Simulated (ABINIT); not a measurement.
Crystal: SnSb.

```xyz
2
Lattice="0.0000 3.0650 3.0650 3.0650 0.0000 3.0650 3.0650 3.0650 0.0000" Properties=species:S:1:pos:R:3 pbc="T T T"
Sb    3.0650    3.0650    3.0650
Sn    0.0000    0.0000    0.0000
```

Measurements of this composition are mostly on another form, of space group No. 166.

```yaml
Program: ABINIT 10.8.3 (patched build)
Task: single point
Functional: PBE
Potentials_or_basis: JTH PAW PBE v2.0
Cutoff: 599 eV
k_mesh: 8 × 8 × 8
Occupations: fermi-dirac, width 0.05 eV
Spin: no spin polarisation
```

On this cell: pressure 1.6 GPa; largest force zero by symmetry; band gap on the k mesh none (metal or under the smearing width).

The same run follows on a disturbed copy (atoms moved at random, drawn with an rms of 0.05 Å):

```
Sb Sn
1.0
     0.00000    3.06500    3.06500
     3.06500    0.00000    3.06500
     3.06500    3.06500    0.00000
Sb Sn
1 1
Direct
  0.49984 0.50288 0.50096
  0.99172 0.00698 0.00747
```

Problem. What changes?

Solution. The energy (extrapolated to zero smearing) moves by +0.7 meV/atom; pressure 1.6 GPa; largest force 0.071 eV/Å; band gap on the k mesh none (metal or under the smearing width).

Forces in eV/Å, atoms in the order of the input:
```
Sb   0.065 -0.011 -0.026
Sn  -0.065  0.011  0.026
```

Stress tensor (GPa, compression positive):
```
1.66 0.00 0.01
0.00 1.56 0.00
0.01 0.00 1.58
```

Of two timed runs behind this (PBE single point; inputs of 2 atoms), the shorter took 39 s of wall time and the longer 5.4 min, on one thread of Arm Neoverse V1. Launch command: `abinit run.abi > log 2>&1`. The hosts were shared, so the times are rough.
